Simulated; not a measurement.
# YAlSi: properties at the relaxed cell

The task here is to estimate one member of a computed series from the others.

Method: DFT PBEsol, scalar-relativistic, plane waves, PAW.

1 further run of the same task is left out (set aside as unsound or not needed). Runs told in other sessions of the task aren't counted.

**Starting point**

Symmetry: Cmcm, No. 63, orthorhombic system. The conventional cell has a = 3.976 Å, b = 10.198 Å, c = 5.671 Å, α = 90.00°, β = 90.00°, γ = 90.00°. Y (site symmetry m2m) is surrounded by 5 Si at 2.89 to 3.00 Å and 4 Al at 3.15 Å. Al (site symmetry 2/m) is surrounded by 4 Si at 2.64 Å and 2 Al at 2.84 Å. Si (site symmetry m2m) is surrounded by 4 Al at 2.64 Å and 5 Y at 2.89 to 3.00 Å.

Structure file:

```xyz
6
Lattice="1.9882 -5.0990 0.0000 1.9882 5.0990 0.0000 0.0000 0.0000 5.6705" Properties=species:S:1:pos:R:3 pbc="T T T"
Y     1.9882   -1.9920    4.2529
Y     1.9882    1.9920    1.4176
Al    0.0000    0.0000    2.8353
Al    0.0000    0.0000    0.0000
Si    1.9882    1.0095    4.2529
Si    1.9882   -1.0095    1.4176
```

This cell was relaxed beforehand with the same method: volume 19.16 Å³/atom, gap on the mesh none (metal).

The first run:

File input.yaml:

```yaml
crystal:
  lattice:
    - [1.9681591388, -5.0474891164, 0.0]
    - [1.9681591388, 5.0474891164, 0.0]
    - [0.0, 0.0, 5.6132322853]
  atoms:
    - { symbol: "Y", position: [0.6953281625, 0.3046718375, 0.75] }
    - { symbol: "Y", position: [0.3046718375, 0.6953281625, 0.25] }
    - { symbol: Al, position: [0.0, 0.0, 0.5] }
    - { symbol: Al, position: [0.0, 0.0, 0.0] }
    - { symbol: Si, position: [0.4010078921, 0.5989921079, 0.75] }
    - { symbol: Si, position: [0.5989921079, 0.4010078921, 0.25] }
basis:
  ecutwfc: 420
kpoints:
  mp_grid: { grid: [10, 10, 6] }
hamiltonian:
  xc: pbesol
scf:
  occupations: { method: gaussian, width: 0.1 }
output:
  forces: true
  stress: true
  eigenvalues: true
  write_density: true
  write_potential: true
  elf: true
  volumetric_format: npy
relax:
  adjacent_minimum: "off"
  f_tol: 0.01
  max_steps: 30
  cell: { stress_tol: 0.1, fix: [volume] }
```

The run is started by

```console
$ dft run input.yaml --threads 1 --pin off --max-ram 2560MiB --backend cpu --events-out ev --progress --plain --runs-dir out
```

Steps of the session up to this table: The cell scaled to 0.97 of its volume; Volume × 1.03; Volume × 0.94; Volume × 1.06; The cell scaled to 0.91 of its volume; Volume × 1.10; Point at V/V0 = 0.88.

One table of the session follows, with a row left open; its other results are not shown here.

It belongs to the step «Fit of the equation of state». 

| volume (Å³/atom) | energy above the lowest point (meV/atom) | pressure (GPa) |
| --- | --- | --- |
| 16.863 | 100.3 | 15.61 |
| 17.438 | 53.3 | 10.75 |
| 18.013 | 22.4 | 6.59 |
| 18.588 | 5.3 | 3.03 |
| 19.163 | 0.0 | -0.02 |
| 19.738 | ? | ? |
| 20.312 | 18.4 | -4.87 |
| 21.079 | 47.9 | -7.36 |

Estimate the missing values for volume (Å³/atom) = 19.738.

Worked estimate for «energy above the lowest point (meV/atom)». A straight line through the neighbours (19.163, 0.0) and (20.312, 18.4) gives 0.0 + (18.4 − 0.0) × (19.738 − 19.163) / (20.312 − 19.163) = 9.2; a parabola fitted to 4 rows on both sides gives 5.0.

As computed: energy above the lowest point (meV/atom): 4.9; pressure (GPa): -2.64. In «energy above the lowest point (meV/atom)» the line misses by +4.3 and the parabola by +0.1.

Wall times with 6 atoms in the input, where recorded: PBEsol cell relaxation, 25 s on one thread of AMD EPYC 9R45 (Zen 5); PBEsol fixed-volume relaxation (7 runs), 76 to 96 s each on one thread of Arm Neoverse V1. Each time covers all that its run computed. The hosts were shared, and the program was a development build.
